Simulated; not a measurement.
Hf: relaxation of cell and atoms with PBE

The system is Hf.

```xyz
2
Lattice="0.0000 -2.2200 -2.2200 0.0000 2.2200 -2.2200 4.4400 0.0000 0.0000" Properties=species:S:1:pos:R:3 pbc="T T T"
Hf    2.2473   -0.0732   -2.2082
Hf    4.4127   -2.1468   -2.2318
```

This isn't the form of Hf at room conditions, which is hcp.

The cell isn't the ideal one: all atoms moved at random, sigma 0.1 Å a component.

```yaml
Program: an electronic-structure code
Task: relaxation of cell and atoms
Functional: PBE
Potentials_or_basis: built-in PAW
Cutoff: "420 eV (not typed: the program's choice for these potentials)"
k_mesh: 9 × 9 × 6
Occupations: fermi-dirac, width 0.05 eV
Spin: no spin polarisation
Target_pressure: 30 GPa
Target_pressure_GPa: 30
```

| Quantity | Value |
| --- | --- |
| Relaxed volume | 18.29 Å³/atom |
| Relaxed cell | a = 2.949 Å, b = 2.949 Å, c = 4.207 Å, α = 90.00°, β = 90.00°, γ = 90.00° |
| Space group after relaxing (to 0.05 Å) | Fm-3m (No. 225) |
| Energy change on relaxing (the enthalpy is what falls) | +320.2 meV/atom |
| Ionic steps | 9 |
| Pressure after relaxing | 30.0 GPa |
| Band gap on the k mesh | none (metal or under the smearing width) |

Step by step:
```csv
step,energy change (eV),largest force (eV/Å),volume (Å³)
1,0.0000,0.5703,43.76
2,0.4286,0.2368,37.88
3,0.6399,0.0097,36.57
4,0.6384,0.0032,36.57
5,0.6365,0.0049,36.58
6,0.6378,0.0001,36.58
7,0.6395,0.0001,36.58
8,0.6403,0.0001,36.57
9,0.6403,0.0001,36.57
```

Final structure:
```yaml
crystal:
  lattice:
    - [0.00000, -2.08494, -2.08489]
    - [0.00000, 2.08494, -2.08489]
    - [4.20661, 0.00000, 0.00000]
  atoms:
    - { symbol: Hf, position: [0.50000, 0.50000, 0.50000] }
    - { symbol: Hf, position: [0.00000, 0.00000, 0.00000] }
```

Levels at points of the mesh, in eV from the Fermi level:
```csv
k point,band 24,band 25,band 26,band 27,band 28,band 29
"(0.00, 0.00, 0.00)",-4.27,-3.00,1.30,1.42,1.42,3.72
"(0.00, 0.00, -0.50)",-4.93,-1.31,-1.31,1.46,1.46,3.66
```

Wall time 78 s on 2 threads of Arm Neoverse V1 (shared host), peak memory 0.54 GiB.

Caveat: the volume moved by over 15 %; the plane-wave basis is chosen anew once the cell has moved, so the energies of steps on either side of that aren't comparable. The run has no spin-orbit coupling, so splittings on Hf are missing.
